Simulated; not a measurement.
All-electron card of TiGa$_{3}$

```
CELL_PARAMETERS angstrom
-1.89450 1.89450 4.36700
1.89450 -1.89450 4.36700
1.89450 1.89450 -4.36700
ATOMIC_POSITIONS crystal
Ti 0.00000 0.00000 0.00000
Ga 0.50000 0.50000 0.00000
Ga 0.75000 0.25000 0.50000
Ga 0.25000 0.75000 0.50000
```

Atoms are numbered in the order listed.

The cell is COD entry 1522707, as deposited and not checked against the literature; nothing was relaxed.

Spin polarisation is left out, and whether a magnetic state lies lower isn't shown here.

Methods: DFT, PBE, all-electron LAPW, scalar-relativistic; DFT, PBE, PAW with the program's default frozen-core files, scalar-relativistic.

For LAPW: a Γ-centred 14×14×14 k mesh, Fermi–Dirac smearing of 0.05 eV, basis error target 0.5 meV/atom, no spin polarisation. PAW takes a cutoff of 420 eV at this cell. The runs share mesh, smearing and spin set-up. Values come from LAPW unless marked.

```json
{"Stress xx, yy, zz (compression positive)": "1.40, 1.40, 2.29 GPa", "Löwdin charges (with 0.07 e of the cell spilling out of the atomic basis, so their sizes and signs hang on that basis)": "Ti1 0.65, Ga2 -0.21, Ga3 -0.19 e", "Pressure at this cell": "1.70 GPa", "Volume per atom": "105.8 bohr³"}
```

**Question.** Give the computed value. Band gap.

**Answer.** none: with an odd electron count and no spin polarisation the bands can't all be full, a metal in this set-up (spin order or a larger cell could open a gap).

**Question.** Predict this quantity. Bader charges (from the PAW run).

**Answer.** Ti1 +1.08, Ga2 -0.42, Ga3 -0.33 e.

**Question.** Predict this quantity. Density of states at the Fermi level (0.2 eV bin).

**Answer.** 1.46 states/eV per cell.

Of two timed runs behind this (inputs of 4 atoms), the shorter took 53 s of wall time and the longer 3.5 min, on one thread (processor not recorded). The program was a development build.
